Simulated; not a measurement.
The system is CuSiO3.

```xyz
10
Lattice="8.9581 0.0000 0.0000 0.0000 2.8603 0.0000 0.0000 0.0000 4.9182" Properties=species:S:1:pos:R:3 pbc="T T T"
Cu    0.0000    0.0000    2.4591
Cu    4.4791    0.0000    2.4591
Si    2.2395    1.4301    0.6007
Si    6.7186    1.4301    4.3175
O     6.7186    0.0000    0.2694
O     2.2395    0.0000    4.6489
O     0.8712    1.4301    1.4968
O     8.0869    1.4301    3.4214
O     3.6079    1.4301    1.4968
O     5.3503    1.4301    3.4214
```

The cell is a database's computed one.

* Program: an electronic-structure code
* Task: relaxation of cell and atoms
* Functional: PBEsol
* Dispersion: D3(BJ)-ATM
* Potentials or basis: built-in PAW
* Cutoff: 420 eV (not typed: the program's choice for these potentials)
* k mesh: 3 × 9 × 6
* Occupations: fermi-dirac, width 0.05 eV
* Spin: no spin polarisation

At the start: volume 12.60 Å³/atom.

Problem. How do energy, volume and symmetry change on relaxing?

Solution. It ends after 13 steps and the volume is 11.28 Å³/atom (-10.5 %); space group Pmma (No. 51, to 0.05 Å).

The path:
| step | energy change (eV) | largest force (eV/Å) | volume (Å³) |
| --- | --- | --- | --- |
| 1 | 0.0000 | 0.5981 | 126.02 |
| 2 | -0.1559 | 0.3335 | 117.88 |
| 3 | -0.1962 | 0.0780 | 112.64 |
| 4 | -0.1964 | 0.0206 | 113.07 |
| 5 | -0.1952 | 0.0270 | 114.19 |
| 6 | -0.1948 | 0.0123 | 114.37 |
| 7 | -0.1949 | 0.0017 | 114.34 |
| 8 | -0.1674 | 0.0030 | 114.34 |
| 9 | -0.1758 | 0.0107 | 112.92 |
| 10 | -0.1758 | 0.0018 | 112.93 |
| 11 | -0.1700 | 0.0020 | 112.93 |
| 12 | -0.1707 | 0.0019 | 112.77 |
| 13 | -0.1700 | 0.0019 | 112.77 |

Final structure:
```
Cu Si O
1.0
     8.56473    0.00000    0.00000
     0.00000    2.85291    0.00000
     0.00000    0.00000    4.61517
Cu Si O
2 2 6
Direct
  0.00000 0.00000 0.50000
  0.50000 0.00000 0.50000
  0.25000 0.50000 0.09090
  0.75000 0.50000 0.90910
  0.75000 0.00000 0.09627
  0.25000 0.00000 0.90373
  0.09196 0.50000 0.28864
  0.90804 0.50000 0.71136
  0.40804 0.50000 0.28864
  0.59196 0.50000 0.71136
```

Caveat: the plane-wave basis is chosen anew once the cell has moved, so the energies of steps on either side of that aren't comparable; the pressure holds a Pulay correction of +0.7 GPa for the finite cutoff; the run has no spin polarisation; pairwise dispersion overbinds metals, which lowers pressure and volume; the PAW data sets come from PBE, with cores solved anew for the run's functional, which leaves a small shift of forces and pressure.

The run behind this (10 atoms in its input) took 25 s of wall time on 4 threads of AMD EPYC 9R45 (Zen 5), with a peak memory of 0.64 GiB. Command: `dft run input.yaml --threads 4 --pin off --max-ram 11264MiB --backend cpu --events-out ev --progress --plain --runs-dir out`. The host was shared, so the time is rough. The program was a development build.
